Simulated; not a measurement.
**Pd under changes of volume**

One of the cells (15.547 Å³/atom); the others are scaled copies at fixed shape and fractional positions:

```
Pd
1.0
    -1.57228    1.57228    1.57228
     1.57228   -1.57228    1.57228
     1.57228    1.57228   -1.57228
Pd
1
Direct
  0.00000 0.00000 0.00000
```

This isn't the form of Pd at room conditions, which is fcc.

* Program: an electronic-structure code
* Functional: r2SCAN
* Potentials or basis: all-electron LAPW, scalar-relativistic
* Cutoff: 273 eV (chosen from the basis error)
* Basis error allowed: 0.001 eV/atom
* k mesh: 12 × 12 × 12
* Occupations: fermi-dirac, width 0.05 eV
* Spin: no spin polarisation

```csv
volume (Å³/atom),energy over the lowest point (meV/atom),pressure (GPa)
14.614,?,?
14.925,0.00,1.3
15.236,1.34,-2.4
15.547,9.29,-5.6
15.858,23.04,-8.3
16.169,41.83,-10.8
16.480,64.99,-12.9
```

Question: What does the run at 14.614 Å³/atom give?

Answer: Energy over the lowest point 6.26 meV/atom; pressure 5.5 GPa.

Worked out: A Birch-Murnaghan fit of order 3 (a polynomial in V^(-2/3)) to the other rows has its minimum at 15.02 Å³/atom with B0 = V·E''(V) = 181 GPa and B' = 5.6. It gives 6.27 meV/atom at 14.614 Å³/atom, against the run's 6.26, and -dE/dV = 5.4 GPa, against 5.5.

Energies are extrapolated to zero smearing.

Run times: 7 timed runs behind this (r2SCAN single point) took 8 to 8.7 s of wall time each (median 8.2 s), on one thread of Arm Neoverse V2. Launch command: `dft run input.yaml --threads 1 --pin off --max-ram 3072MiB --backend cpu --events-out ev --progress --plain --runs-dir out`. The hosts were shared, and the program was a development build.
